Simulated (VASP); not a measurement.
# GaS in VASP: further runs, part 2 of 3

VASP 6.6.1. Earlier steps stand in the parts before.

## 4. Single point, PBE

Input file INCAR:

```
PREC = Accurate
ENCUT = 520
EDIFF = 1E-7
ISMEAR = 0
SIGMA = 0.05
LREAL = False
LASPH = True
NELM = 60
ALGO = Fast
ISIF = 2
LWAVE = False
LCHARG = False
LDIPOL = True
IDIPOL = 3
DIPOL = 0.5 0.5 0.500
GGA = PE
NBANDS = 48
LVHAR = True
LVACPOTAV = True
```

Input file KPOINTS:

```
Automatic mesh
0
Gamma
  6 6 1
```

Input file POSCAR:

```
GaS                                     
1.0
    3.5890998265     -0.0000000000      0.0000000000
   -1.7945499132      3.1082516239      0.0000000000
   -0.0000000000      0.0000000000     30.3305878412
  Ga              S             
     4     4
Direct
     0.3333333329999988    0.6666666670000012    0.3321348615746102
     0.3333333329999988    0.6666666670000012    0.4128980082686711
     0.6666666670000012    0.3333333329999988    0.5871019917313289
     0.6666666670000012    0.3333333329999988    0.6678651384253899
     0.6666666670000012    0.3333333329999988    0.2960529586706778
     0.6666666670000012    0.3333333329999988    0.4488451219112820
     0.3333333329999988    0.6666666670000012    0.5511548780887182
     0.3333333329999988    0.6666666670000012    0.7039470413293223
```

Potentials or basis: VASP PAW PBE potentials, release 64 (Ga_d, S).

Launch:

```
> cat potpaw_PBE.64/Ga_d/POTCAR potpaw_PBE.64/S/POTCAR > POTCAR
> mpirun -np 1 vasp_std > vasp.out
```

OUTCAR:

```text
PREC = Accurate
   ENCUT = 520
   EDIFF = 1E-7
   ISMEAR = 0
   LREAL = False
   LASPH = True
   NELM = 60
   ISIF = 2
   GGA = PE

 ion  position               nearest neighbor table
   1  0.333  0.667  0.332-   5 2.34   5 2.34   5 2.34   2 2.45
   2  0.333  0.667  0.413-   6 2.34   6 2.34   6 2.34   1 2.45
   3  0.667  0.333  0.587-   7 2.34   7 2.34   7 2.34   4 2.45
   4  0.667  0.333  0.668-   8 2.34   8 2.34   8 2.34   3 2.45
   5  0.667  0.333  0.296-   1 2.34   1 2.34   1 2.34
   6  0.667  0.333  0.449-   2 2.34   2 2.34   2 2.34
   7  0.333  0.667  0.551-   3 2.34   3 2.34   3 2.34
   8  0.333  0.667  0.704-   4 2.34   4 2.34   4 2.34

  LATTYP: Found a hexagonal cell.
[... 556 lines left out ...]
  external PRESSURE =       9.1521868 kB  Pullay stress =       0.0000000 kB

 VOLUME and BASIS-vectors are now :
 -----------------------------------------------------------------------------
  energy-cutoff  :      520.00
  volume of cell :      338.36
      direct lattice vectors                 reciprocal lattice vectors
     3.589099827  0.000000000  0.000000000     0.278621395  0.160862137  0.000000000
    -1.794549913  3.108251624  0.000000000     0.000000000  0.321724275  0.000000000
     0.000000000  0.000000000 30.330587841     0.000000000  0.000000000  0.032970017

 POSITION                                       TOTAL-FORCE (eV/Angst)
 -----------------------------------------------------------------------------------
     -0.00000      2.07217     10.07385         0.000000      0.000000     -0.068062
     -0.00000      2.07217     12.52344         0.000000      0.000000      0.002095
      1.79455      1.03608     17.80715        -0.000000      0.000000     -0.002095
      1.79455      1.03608     20.25674         0.000000      0.000000      0.068062
      1.79455      1.03608      8.97946         0.000000     -0.000000     -0.078711
      1.79455      1.03608     13.61374         0.000000      0.000000     -0.015819
     -0.00000      2.07217     16.71685        -0.000000     -0.000000      0.015819
     -0.00000      2.07217     21.35113        -0.000000      0.000000      0.078711
 -----------------------------------------------------------------------------------
    total drift:                                0.000000      0.000000      0.000000

  FREE ENERGIE OF THE ION-ELECTRON SYSTEM (eV)
  ---------------------------------------------------
  free  energy   TOTEN  =       -33.2450000631 eV

  energy  without entropy=      -33.2450000631  energy(sigma->0) =      -33.24500006

 vacuum level on the upper side and lower side of the slab         4.835         4.835
```

OSZICAR:

```text
N       E                     dE             d eps       ncg     rms          rms(c)
DAV:   1     0.709601309734E+03    0.70960E+03   -0.34340E+04   720   0.181E+03
DAV:   2     0.873788624397E+02   -0.62222E+03   -0.59301E+03   760   0.493E+02
DAV:   3    -0.249661071256E+02   -0.11234E+03   -0.10925E+03   832   0.165E+02
[... 20 lines left out ...]
RMM:  24    -0.332449992320E+02   -0.11826E-05   -0.71601E-08   538   0.932E-04    0.413E-04
RMM:  25    -0.332449996673E+02   -0.43527E-06   -0.31421E-08   491   0.864E-04    0.151E-04
RMM:  26    -0.332449998402E+02   -0.17291E-06   -0.15533E-08   415   0.541E-04    0.134E-04
RMM:  27    -0.332450000122E+02   -0.17200E-06   -0.10980E-08   370   0.530E-04    0.123E-04
RMM:  28    -0.332450000631E+02   -0.50828E-07   -0.55007E-09   288   0.374E-04
   1 F= -.33245000E+02 E0= -.33245000E+02  d E =-.504329E-14
```

stdout:

```text
POSCAR found type information on POSCAR GaS
 POSCAR found :  2 types and       8 ions
 scaLAPACK will be used
 LDA part: xc-table for (Slater+PW92), standard interpolation
 POSCAR, INCAR and KPOINTS ok, starting setup
 FFT: planning ... GRIDC
 FFT: planning ... GRID_SOFT
 FFT: planning ... GRID
 WAVECAR not read
 entering main loop
 -----------------------------------------------------------------------------
|                                                                             |
|           W    W    AA    RRRRR   N    N  II  N    N   GGGG   !!!           |
|           W    W   A  A   R    R  NN   N  II  NN   N  G    G  !!!           |
|           W    W  A    A  R    R  N N  N  II  N N  N  G       !!!           |
|           W WW W  AAAAAA  RRRRR   N  N N  II  N  N N  G  GGG   !            |
|           WW  WW  A    A  R   R   N   NN  II  N   NN  G    G                |
|           W    W  A    A  R    R  N    N  II  N    N   GGGG   !!!           |
|                                                                             |
|     Did not find any points to average over, which means that no vacuum     |
|     field-free region was found. Please increase the size of  your cell     |
|     in the dimension of the dipole correction to obtain accurate            |
|     workfunction values.                                                    |
|                                                                             |
 -----------------------------------------------------------------------------
```

Run time: 4.9 min. Hardware: 1 thread of Intel Xeon Platinum 8488C (Sapphire Rapids), shared host; peak memory 0.49 GiB.

What came out:

```
Free energy                            : -33.2450 eV
Largest force                          : 0.079 eV/Å
Band gap on the k mesh                 : 2.13 eV, indirect (least direct gap 2.23 eV)
Ionisation potential of the upper face : 5.97 eV
```

Forces on the atoms (eV/Å):
```
Ga   0.000  0.000 -0.068
Ga   0.000  0.000  0.002
Ga   0.000  0.000 -0.002
Ga   0.000  0.000  0.068
S    0.000  0.000 -0.079
S    0.000  0.000 -0.016
S    0.000  0.000  0.016
S    0.000  0.000  0.079
```

Levels at points of the mesh, in eV from the valence-band top:
```tsv
k point	band 34	band 35	band 36	band 37	band 38	band 39	band 40	band 41	band 42	band 43
(0.00, 0.00, 0.00)	-1.02	-0.99	-0.99	-0.70	0.00	2.23	2.61	3.33	3.44	5.09
(0.50, 0.00, 0.00)	-2.22	-2.15	-2.03	-1.63	-1.37	2.13	2.28	2.42	2.67	4.33
```

## 5. Single point, PBE

INCAR: that of step 4 with these lines changed.

```diff
@@ -1,3 +1,3 @@
 PREC = Accurate
-ENCUT = 520
+ENCUT = 220
 EDIFF = 1E-7
```

Input file KPOINTS:

```
Automatic mesh
0
Gamma
  18 18 1
```

POSCAR is that of step 4.

Potentials or basis: VASP PAW PBE potentials, release 64 (Ga_d, S).

Launch:

```
> cat potpaw_PBE.64/Ga_d/POTCAR potpaw_PBE.64/S/POTCAR > POTCAR
> mpirun -np 1 vasp_std > vasp.out
```

OUTCAR:

```text
PREC = Accurate
   ENCUT = 220
   EDIFF = 1E-7
   ISMEAR = 0
   LREAL = False
   LASPH = True
   NELM = 60
   ISIF = 2
   GGA = PE

 ion  position               nearest neighbor table
   1  0.333  0.667  0.332-   5 2.34   5 2.34   5 2.34   2 2.45
   2  0.333  0.667  0.413-   6 2.34   6 2.34   6 2.34   1 2.45
   3  0.667  0.333  0.587-   7 2.34   7 2.34   7 2.34   4 2.45
   4  0.667  0.333  0.668-   8 2.34   8 2.34   8 2.34   3 2.45
   5  0.667  0.333  0.296-   1 2.34   1 2.34   1 2.34
   6  0.667  0.333  0.449-   2 2.34   2 2.34   2 2.34
   7  0.333  0.667  0.551-   3 2.34   3 2.34   3 2.34
   8  0.333  0.667  0.704-   4 2.34   4 2.34   4 2.34

  LATTYP: Found a hexagonal cell.
 ALAT       =     3.5890998265
 C/A-ratio  =     8.4507506917

  Lattice vectors:

 A1 = (   3.5890998265,   0.0000000000,   0.0000000000)
 A2 = (  -1.7945499132,   3.1082516239,   0.0000000000)
 A3 = (   0.0000000000,   0.0000000000,  30.3305878412)

Analysis of symmetry for initial positions (statically):
=====================================================================
 Subroutine PRICEL returns:
 Original cell was already a primitive cell.

 Routine SETGRP: Setting up the symmetry group for a
 hexagonal supercell.

 Subroutine GETGRP returns: Found 12 space group operations
 (whereof 12 operations were pure point group operations)
 out of a pool of 24 trial point group operations.

The static configuration has the point symmetry D_3d.

Analysis of symmetry for dynamics (positions and initial velocities):
=====================================================================
 Subroutine PRICEL returns:
 Original cell was already a primitive cell.

 Routine SETGRP: Setting up the symmetry group for a
 hexagonal supercell.

 Subroutine GETGRP returns: Found 12 space group operations
 (whereof 12 operations were pure point group operations)
 out of a pool of 24 trial point group operations.

The dynamic configuration has the point symmetry D_3d.

 Subroutine INISYM returns: Found 12 space group operations
 (whereof 12 operations are pure point group operations),
 and found     1 'primitive' translations

----------------------------------------------------------------------------------------

                                     Primitive cell

  volume of cell :     338.3627

  direct lattice vectors                    reciprocal lattice vectors
     3.589099827  0.000000000  0.000000000     0.278621395  0.160862137  0.000000000
    -1.794549913  3.108251624  0.000000000     0.000000000  0.321724275  0.000000000
     0.000000000  0.000000000 30.330587841     0.000000000  0.000000000  0.032970017

  length of vectors
     3.589099827  3.589099824 30.330587841     0.321724275  0.321724275  0.032970017

  position of ions in fractional coordinates (direct lattice)
     0.333333333  0.666666667  0.332134862
     0.333333333  0.666666667  0.412898008
     0.666666667  0.333333333  0.587101992
     0.666666667  0.333333333  0.667865138
     0.666666667  0.333333333  0.296052959
     0.666666667  0.333333333  0.448845122
     0.333333333  0.666666667  0.551154878
     0.333333333  0.666666667  0.703947041

  ion indices of the primitive-cell ions
   primitive index   ion index
                 1           1
                 2           2
[... 62 lines left out ...]
   total plane-waves  NPLWV =  48600
   dimension x,y,z NGX =    18 NGY =   18 NGZ =  150
   dimension x,y,z NGXF=    36 NGYF=   36 NGZF=  300
   ions per type =               4   4
   NGX,Y,Z   is equivalent  to a cutoff of   8.34,  8.34,  8.22 a.u.
   NGXF,Y,Z  is equivalent  to a cutoff of  16.68, 16.68, 16.44 a.u.
 SYSTEM =  unknown system
   PREC   = accura    normal or accurate (medium, high low for compatibility)
   ISTART =      0    job   : 0-new  1-cont  2-samecut
   ICHARG =      2    charge: 1-file 2-atom 10-const
   ISPIN  =      1    spin polarized calculation?
   LNONCOLLINEAR =      F non collinear calculations
   LSORBIT =      F    spin-orbit coupling
   LASPH  =      T    aspherical Exc in radial PAW
   ENCUT  =  220.0 eV  16.17 Ry    4.02 a.u.   4.34  4.34 36.68*2*pi/ulx,y,z
   NELM   =     60;   NELMIN=  2; NELMDL= -5     # of ELM steps
   EDIFF  = 0.1E-06   stopping-criterion for ELM
   LREAL  =      F    real-space projection
   EDIFFG = 0.1E-05   stopping-criterion for IOM
   NSW    =      0    number of steps for IOM
   IBRION =     -1    ionic relax: 0-MD 1-quasi-New 2-CG
   NFREE  =      0    steps in history (QN), initial steepest desc. (CG)
   ISIF   =      2    stress and relaxation
   ISYM   =      2    0-nonsym 1-usesym 2-fastsym
   POTIM  = 0.5000    time-step for ionic-motion
   TEBEG  =    0.0;   TEEND  =   0.0 temperature during run
   PSTRESS=    0.0 pullay stress
   NELECT =      76.0000    total number of electrons
   NUPDOWN=      -1.0000    fix difference up-down
   EMIN   =  10.00;   EMAX   =-10.00  energy-range for DOS
   EFERMI =   0.00;   METHOD = LEGACY
   ISMEAR =     0;   SIGMA  =   0.05  broadening in eV -4-tet -1-fermi 0-gaus
   EFERMI_NEDOS =   21; number of points for ismear=-14 and -15
   IALGO  =     68    algorithm
   IMIX   =      4    mixing-type and parameters
     AMIX     =   0.40;   BMIX     =  1.00
     AMIX_MAG =   1.60;   BMIX_MAG =  1.00
  volume/ion in A,a.u.               =      42.30       285.42
  Fermi-wavevector in a.u.,A,eV,Ry     =   0.995142  1.880546 13.473961  0.990308
  Thomas-Fermi vector in A             =   2.127142
   LORBIT       =      0    0 simple, 1 ext, 2 COOP (PROOUT), +10 PAW based schemes
   GGA     = PE    functional components
   LHFCALC =     F    Hartree Fock is set to
   AEXX    =    0.0000 exact exchange contribution
   IVDW    =     0    specifies the selected vdW correction
   LEPSILON=     F    determine dielectric tensor
   LRPA    =     F    only Hartree local field effects (RPA)
 non-spin polarized calculation
 RMM-DIIS sequential band-by-band and
 Gauss-broadening in eV      SIGMA  =   0.05
  energy-cutoff  :      220.00
  volume of cell :      338.36
 maximum number of plane-waves:      2599
 NGX is ok and might be reduce to    18
   NGX =  9   NGY =  9   NGZ = 73

 dipolmoment           0.000000      0.000000      0.000000 electrons x Angstroem

 number of electron      75.9999817 magnetization

 dipolmoment           0.000000      0.000000     -0.000000 electrons x Angstroem

 Free energy of the ion-electron system (eV)
  ---------------------------------------------------
  ext. energy  EPLUGINS =         0.00000000
  ---------------------------------------------------
  free energy    TOTEN  =       -32.59589397 eV

  energy without entropy =      -32.59589397  energy(sigma->0) =      -32.59589397

 E-fermi :  -0.8339     XC(G=0):  -5.2367

 val. band max:       -1.1119121481   @ k =   0.0556   0.0556   0.0000
 cond. band min:       0.9870938817   @ k =   0.5000   0.0000   0.0000
 fundamental gap:      2.0990060298
 Fermi energy:        -0.8339448003

 k-point     1 :       0.0000    0.0000    0.0000
  band No.  band energies     occupation
      1     -15.9088      2.00000
      2     -15.9008      2.00000
      3     -15.8016      2.00000
      4     -15.8016      2.00000
      5     -15.7983      2.00000
      6     -15.7983      2.00000
[... 1213 lines left out ...]
     47       4.0904      0.00000
     48       4.2406      0.00000

 [... further k-points ...]

------------------------ aborting loop because EDIFF is reached ----------------------------------------

  FORCE on cell =-STRESS in cart. coord.  units (eV):
  Direction    XX          YY          ZZ          XY          YZ          ZX
  --------------------------------------------------------------------------------------
  -------------------------------------------------------------------------------------
  Total      -14.2862742    -14.2862742    -15.0615792     -0.0000000     -0.0000000     -0.0000000
  in kB      -67.6467644    -67.6467643    -71.3179017     -0.0000000     -0.0000000     -0.0000000
  external PRESSURE =     -68.8704768 kB  Pullay stress =       0.0000000 kB

 VOLUME and BASIS-vectors are now :
 -----------------------------------------------------------------------------
  energy-cutoff  :      220.00
  volume of cell :      338.36
      direct lattice vectors                 reciprocal lattice vectors
     3.589099827  0.000000000  0.000000000     0.278621395  0.160862137  0.000000000
    -1.794549913  3.108251624  0.000000000     0.000000000  0.321724275  0.000000000
     0.000000000  0.000000000 30.330587841     0.000000000  0.000000000  0.032970017

 POSITION                                       TOTAL-FORCE (eV/Angst)
 -----------------------------------------------------------------------------------
     -0.00000      2.07217     10.07385        -0.000000     -0.000000     -0.038103
     -0.00000      2.07217     12.52344         0.000000      0.000000     -0.020726
      1.79455      1.03608     17.80715         0.000000      0.000000      0.020726
      1.79455      1.03608     20.25674         0.000000      0.000000      0.038103
      1.79455      1.03608      8.97946        -0.000000     -0.000000     -0.088146
      1.79455      1.03608     13.61374        -0.000000     -0.000000      0.000871
     -0.00000      2.07217     16.71685         0.000000      0.000000     -0.000871
     -0.00000      2.07217     21.35113         0.000000      0.000000      0.088146
 -----------------------------------------------------------------------------------
    total drift:                                0.000000      0.000000     -0.000000

  FREE ENERGIE OF THE ION-ELECTRON SYSTEM (eV)
  ---------------------------------------------------
  free  energy   TOTEN  =       -32.5958939708 eV

  energy  without entropy=      -32.5958939708  energy(sigma->0) =      -32.59589397

 vacuum level on the upper side and lower side of the slab         4.844         4.844
```

Run time: 4.7 min. Hardware: 1 thread of Intel Xeon Platinum 8488C (Sapphire Rapids), shared host; peak memory 0.28 GiB.

The run converged, but a check on its numbers failed (symmetry, net force, bounds or a known fault of this set-up), so they aren't taken as properties of the slab.

Caveat: the cutoff lies under the usual one of these potentials, so the numbers hold a large basis-set error.

(Continued in part 3 of 3.)
